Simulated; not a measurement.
# Strain response of HgBr

Computed with DFT PBEsol, scalar-relativistic, plane waves, PAW. Run with 420 eV cutoff, 6×6×4 k-mesh, Gaussian smearing of 0.02 eV, no spin polarisation.

Reference structure (relaxed):

```xyz
8
Lattice="4.6091 0.0000 0.0000 0.0000 4.6091 0.0000 0.0000 0.0000 11.1778" Properties=species:S:1:pos:R:3 pbc="T T T"
Hg    0.0000    0.0000    1.2899
Hg    2.3045    2.3045    4.2989
Hg    2.3045    2.3045    6.8788
Hg    0.0000    0.0000    9.8878
Br    0.0000    0.0000    3.8555
Br    2.3045    2.3045    1.7334
Br    2.3045    2.3045    9.4444
Br    0.0000    0.0000    7.3222
```

Deformation: biaxial strain in the a-b plane, with the length and tilt of c and the atoms relaxed, all within the symmetry that the strain leaves. Energies are extrapolated to zero smearing. Gaps are Kohn–Sham gaps over the whole zone.

Spin-orbit coupling is left out, which matters for the bands and energies of heavy elements.

Task: Give the structure at +2.0 %.

Result:
```xyz
8
Lattice="4.7012 0.0000 0.0000 0.0000 4.7012 0.0000 0.0000 0.0000 11.1076" Properties=species:S:1:pos:R:3 pbc="T T T"
Hg    0.0000    0.0000    1.2887
Hg    2.3506    2.3506    4.2651
Hg    2.3506    2.3506    6.8425
Hg    0.0000    0.0000    9.8189
Br    0.0000    0.0000    3.8380
Br    2.3506    2.3506    1.7159
Br    2.3506    2.3506    9.3918
Br    0.0000    0.0000    7.2697
```
Space group I4/mmm (139), 1.9 meV/atom over the relaxed crystal.

Run times: 14 of the runs behind this (inputs of 8 atoms) needed 20 s to 2.3 min of wall time each (median 57 s), on one thread of Arm Neoverse V1 or Intel Xeon 6975P-C (Granite Rapids). Among them: PBEsol single point, 20 s; PBEsol cell relaxation (6 runs), 58 to 92 s each. Each time covers all that its run computed. The hosts were shared, so the times are rough. The program was a development build.
